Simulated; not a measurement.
Geometry optimisation: input, command and trajectory.

```yaml
crystal:
  lattice:
    - [4.2359738895, 0.0, 0.0]
    - [0.0, 5.434370604, 0.0]
    - [0.0, 0.0, 4.7808014258]
  atoms:
    - { symbol: Cu, position: [0.5, 0.0, 0.2973848644] }
    - { symbol: Cu, position: [0.0, 0.5, 0.7026151356] }
    - { symbol: Cu, position: [0.0, 0.2466144517, 0.1543190856] }
    - { symbol: Cu, position: [0.0, 0.7533855483, 0.1543190856] }
    - { symbol: Cu, position: [0.5, 0.7466144517, 0.8456809144] }
    - { symbol: Cu, position: [0.5, 0.2533855483, 0.8456809144] }
    - { symbol: Sn, position: [0.0, 0.0, 0.6546440274] }
    - { symbol: Sn, position: [0.5, 0.5, 0.3453559726] }
basis:
  ecutwfc: 420
kpoints:
  mp_grid: { grid: [8, 8, 8] }
hamiltonian:
  xc: pbe
scf:
  occupations: { method: gaussian, width: 0.1 }
output:
  forces: true
  stress: true
  eigenvalues: true
relax:
  adjacent_minimum: "off"
  f_tol: 0.01
  max_steps: 30
  cell: { stress_tol: 0.1, fix: [volume] }
```

```bash
dft run input.yaml --threads 2 --pin off --max-ram 5120MiB --backend cpu --events-out ev --progress --plain --runs-dir out
```

Theory: DFT PBE, scalar-relativistic, plane waves, PAW.

The volume is held at 0.94 times that of the relaxed cell.

Of 6 frames 5 are shown, positions in Å and forces in eV/Å; the SCF threshold varies from step to step. Steps run on the plane waves of an earlier cell, with a Pulay correction in the pressure. The basis is chosen afresh for the last frame, the zero of the energies, and at times for earlier ones too; energy and pressure step there, also at an unchanged geometry.

```xyz
8
Lattice="4.2360 0.0000 0.0000 0.0000 5.4344 0.0000 0.0000 0.0000 4.7808" Properties=species:S:1:pos:R:3:forces:R:3 pbc="T T T" step=1 free_energy_over_end_meV_per_atom=0.27 pressure_GPa=7.77
Cu    2.1180    0.0000    1.4217    0.0000    0.0000    0.0492
Cu    0.0000    2.7172    3.3591    0.0000    0.0000   -0.0492
Cu    0.0000    1.3402    0.7378    0.0000    0.0087    0.0283
Cu    0.0000    4.0942    0.7378    0.0000   -0.0087    0.0283
Cu    2.1180    4.0574    4.0430    0.0000    0.0087   -0.0283
Cu    2.1180    1.3770    4.0430    0.0000   -0.0087   -0.0283
Sn    0.0000    0.0000    3.1297    0.0000    0.0000   -0.0181
Sn    2.1180    2.7172    1.6511    0.0000    0.0000    0.0181
8
Lattice="4.2411 0.0000 0.0000 0.0000 5.4337 0.0000 0.0000 0.0000 4.7756" Properties=species:S:1:pos:R:3:forces:R:3 pbc="T T T" step=2 free_energy_over_end_meV_per_atom=0.17 pressure_GPa=7.73
Cu    2.1206    0.0000    1.4244    0.0000    0.0000    0.0319
Cu    0.0000    2.7168    3.3512    0.0000    0.0000   -0.0319
Cu    0.0000    1.3407    0.7387    0.0000    0.0112    0.0138
Cu    0.0000    4.0929    0.7387    0.0000   -0.0112    0.0138
Cu    2.1206    4.0575    4.0369    0.0000    0.0112   -0.0138
Cu    2.1206    1.3761    4.0369    0.0000   -0.0112   -0.0138
Sn    0.0000    0.0000    3.1258    0.0000    0.0000    0.0074
Sn    2.1206    2.7168    1.6498    0.0000    0.0000   -0.0074
8
Lattice="4.2571 0.0000 0.0000 0.0000 5.4319 0.0000 0.0000 0.0000 4.7593" Properties=species:S:1:pos:R:3:forces:R:3 pbc="T T T" step=3 free_energy_over_end_meV_per_atom=0.02 pressure_GPa=7.61
Cu    2.1285    0.0000    1.4316    0.0000    0.0000    0.0015
Cu    0.0000    2.7159    3.3277    0.0000    0.0000   -0.0015
Cu    0.0000    1.3444    0.7403    0.0000    0.0025   -0.0034
Cu    0.0000    4.0875    0.7403    0.0000   -0.0025   -0.0034
Cu    2.1285    4.0603    4.0190    0.0000    0.0025    0.0034
Cu    2.1285    1.3716    4.0190    0.0000   -0.0025    0.0034
Sn    0.0000    0.0000    3.1198    0.0000    0.0000    0.0220
Sn    2.1285    2.7159    1.6395    0.0000    0.0000   -0.0220
8
Lattice="4.2577 0.0000 0.0000 0.0000 5.4400 0.0000 0.0000 0.0000 4.7515" Properties=species:S:1:pos:R:3:forces:R:3 pbc="T T T" step=4 free_energy_over_end_meV_per_atom=0.01 pressure_GPa=7.60
Cu    2.1288    0.0000    1.4312    0.0000    0.0000    0.0027
Cu    0.0000    2.7200    3.3203    0.0000    0.0000   -0.0027
Cu    0.0000    1.3461    0.7406    0.0000    0.0035   -0.0007
Cu    0.0000    4.0940    0.7406    0.0000   -0.0035   -0.0007
Cu    2.1288    4.0661    4.0109    0.0000    0.0035    0.0007
Cu    2.1288    1.3740    4.0109    0.0000   -0.0035    0.0007
Sn    0.0000    0.0000    3.1190    0.0000    0.0000    0.0064
Sn    2.1288    2.7200    1.6325    0.0000    0.0000   -0.0064
8
Lattice="4.2622 0.0000 0.0000 0.0000 5.4346 0.0000 0.0000 0.0000 4.7511" Properties=species:S:1:pos:R:3:forces:R:3 pbc="T T T" step=6 free_energy_over_end_meV_per_atom=0.00 pressure_GPa=7.58
Cu    2.1311    0.0000    1.4331    0.0000    0.0000    0.0002
Cu    0.0000    2.7173    3.3180    0.0000    0.0000   -0.0002
Cu    0.0000    1.3458    0.7408    0.0000    0.0004    0.0000
Cu    0.0000    4.0888    0.7408    0.0000   -0.0004    0.0000
Cu    2.1311    4.0631    4.0104    0.0000    0.0004    0.0000
Cu    2.1311    1.3715    4.0104    0.0000   -0.0004    0.0000
Sn    0.0000    0.0000    3.1199    0.0000    0.0000   -0.0004
Sn    2.1311    2.7173    1.6313    0.0000    0.0000    0.0004
```

The run took 3.6 min on 2 threads of Arm Neoverse V2, with other jobs on the host, peak memory 1 GiB.